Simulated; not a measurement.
The system is GeS.

```
Ge S
1.0
     1.93412   -5.52900    0.00000
     1.93412    5.52900    0.00000
     0.00000    0.00000    3.86175
Ge S
2 2
Cartesian
  1.9341 3.9997 0.9654
  1.9341 -3.9997 2.8963
  1.9341 1.6487 0.9654
  1.9341 -1.6487 2.8963
```

Measurements of this composition are mostly on another form, of space group No. 62.

Base run:

| Property | Result |
| --- | --- |
| Program | unnamed code |
| Functional | r2SCAN |
| Potentials or basis | all-electron LAPW, scalar-relativistic |
| Cutoff | 249 eV (chosen from the basis error) |
| Basis error allowed | 0.002 eV/atom |
| k mesh | 7 × 7 × 7 |
| Occupations | fermi-dirac, width 0.05 eV |
| Spin | no spin polarisation |

Its results: band gap on the k mesh 0.94 eV, indirect (least direct gap 1.47 eV); pressure 0.1 GPa; largest force 0.006 eV/Å.

Question: After a change of settings the same cell gave: band gap on the k mesh 0.79 eV, indirect (least direct gap 1.38 eV); pressure 1.6 GPa; largest force 0.246 eV/Å. Which change was it?
A. functional from r2SCAN to PBE
B. functional from r2SCAN to LDA
C. functional from r2SCAN to PBEsol

Answer: A.

r2SCAN gives the wider gap, since meta-GGAs in the generalised Kohn-Sham scheme recover part of the derivative discontinuity.

Caveats: the mesh misses the band edges, which the band path finds closer together.

Wall-clock times with 4 atoms in the input: LDA band structure, 57 s; PBEsol band structure, 63 s; PBE band structure, 65 s; r2SCAN band structure, 69 s. They ran on 2 threads of Intel Xeon at 2.5 GHz (Skylake/Cascade Lake). Each time covers all that its run computed. The hosts were shared, and the program was a development build.
